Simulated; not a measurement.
# Relaxing Be₅Au

Method: DFT PBE, scalar-relativistic, plane waves, PAW.

The start is a database structure of Be₅Au, space group F-43m (No. 216).

The final relaxation ran on this input, with the default PAW datasets:

```yaml
crystal:
  lattice:
    - [0.0, 3.0485, 3.0485]
    - [3.0485, 0.0, 3.0485]
    - [3.0485, 3.0485, 0.0]
  atoms:
    - { symbol: Be, position: [0.375, 0.875, 0.375] }
    - { symbol: Be, position: [0.375, 0.375, 0.875] }
    - { symbol: Be, position: [0.375, 0.375, 0.375] }
    - { symbol: Be, position: [0.875, 0.375, 0.375] }
    - { symbol: Be, position: [0.75, 0.75, 0.75] }
    - { symbol: Au, position: [0.0, 0.0, 0.0] }
basis:
  ecutwfc: 420
kpoints:
  mp_grid: { grid: [10, 10, 10] }
hamiltonian:
  xc: pbe
scf:
  occupations: { method: gaussian, width: 0.1 }
output:
  forces: true
  stress: true
  eigenvalues: true
relax:
  adjacent_minimum: "off"
  f_tol: 0.01
  max_steps: 80
  cell: { stress_tol: 0.05 }
```

Launched as:

```bash
dft run input.yaml --threads 1 --pin off --max-ram 2560MiB --backend cpu --events-out ev --progress --plain --runs-dir out
```

It took 18 s on 1 thread of Arm Neoverse V2 (shared host), peak memory 0.37 GiB.

End of the output:

```
SCF converged after 4 iterations
Free energy (F): -13613.683288 eV
Harris-Foulkes:  -13613.683288 eV  (|F-HF|=5.46e-12)
Internal energy: -13613.677173 eV  (E = F + TS)
E sigma→0 (E₀):  -13613.680230 eV
Entropy (-TS):   -0.006115 eV (-1.019 meV/atom)
Fermi energy:    12.651964 eV
--- Per-component energies (eV) ---
  E_band       = -328.873197
  E_kinetic    = 705.191318
  E_local      = -2796.932362  (includes V_loc(G=0)·N_el)
  E_nonlocal   = 91.472694
  E_hartree    = 1208.087458
  E_xc         = -327.742530
  E_vxc        = -380.577468  (∫ρ·V_xc dr)
  E_paw        = -10001.522653  (= ΣΔE_a)
  E_vpaw       = -364.203582  (= ΣTr[D̂ρ^β])
  E_aug_tail   = 0.001392  (compensation charges beyond the density's cutoff)
  E_ewald      = -2492.232489
  E_smearing   = -0.006115  (= −TS)
  E_closure    =  0.000000  (closes the sum)
  Σ components = -13613.683288   (vs F -13613.683288, Δ=0.00e0)
--- Forces (eV/Å), atoms counted from 1 ---
  atom   1  Be    -0.00181517     0.00181517    -0.00181517
  atom   2  Be    -0.00181517    -0.00181517     0.00181517
  atom   3  Be     0.00181517     0.00181517     0.00181517
  atom   4  Be     0.00181517    -0.00181517    -0.00181517
  atom   5  Be     0.00000000     0.00000000     0.00000000
  atom   6  Au     0.00000000     0.00000000     0.00000000
  max |Σ_I F_I| component: 2.45e-17 eV/Å
--- Stress (GPa, compression-positive) ---
       -0.005866       0.000000       0.000000
        0.000000      -0.005866       0.000000
        0.000000       0.000000      -0.005866
  P = ⅓ Tr σ = -0.0059 GPa (-0.059 kbar)
--- Relaxed structure (3 steps of the walk, 3 accepted, 1 SCFs on fresh bases) ---
  F+E_penalty+E_count = -13613.68328791 eV   max|allowed force component| = 1.815e-3 eV/Å   (the final SCF, on the basis selected at the relaxed cell)
  cell:  # Å, volume = 57.1170 Å³
    - [0.000000, 3.056646, 3.056646]
    - [3.056646, 0.000000, 3.056646]
    - [3.056646, 3.056646, 0.000000]
  atoms:
    - { symbol: Be, position: [0.375341, 0.873978, 0.375341] }
    - { symbol: Be, position: [0.375341, 0.375341, 0.873978] }
    - { symbol: Be, position: [0.375341, 0.375341, 0.375341] }
    - { symbol: Be, position: [0.873978, 0.375341, 0.375341] }
    - { symbol: Be, position: [0.750000, 0.750000, 0.750000] }
    - { symbol: Au, position: [0.000000, 0.000000, 0.000000] }
```

Absolute energies hang on the potentials; compare differences alone.

The result has space group F-43m (No. 216). Around Be on Wyckoff site e (4 atoms of the primitive cell) lie 6 Be at 2.16–2.17 Å, 3 Be at 2.53 Å and 3 Au at 2.54 Å; around Be on Wyckoff site d (1 atom of the primitive cell) lie 12 Be at 2.53 Å and 4 Au at 2.65 Å; around Au lie 16 Be at 2.54–2.65 Å.

Against the elements it lies at -0.09 eV/atom. Formation energies are uncorrected and refer to the elements' standard structures at the same level.

The k mesh leaves about 4 meV/atom of noise in metals. Spin–orbit coupling is left out.

A structure relaxed within its symmetry needn't be a true minimum.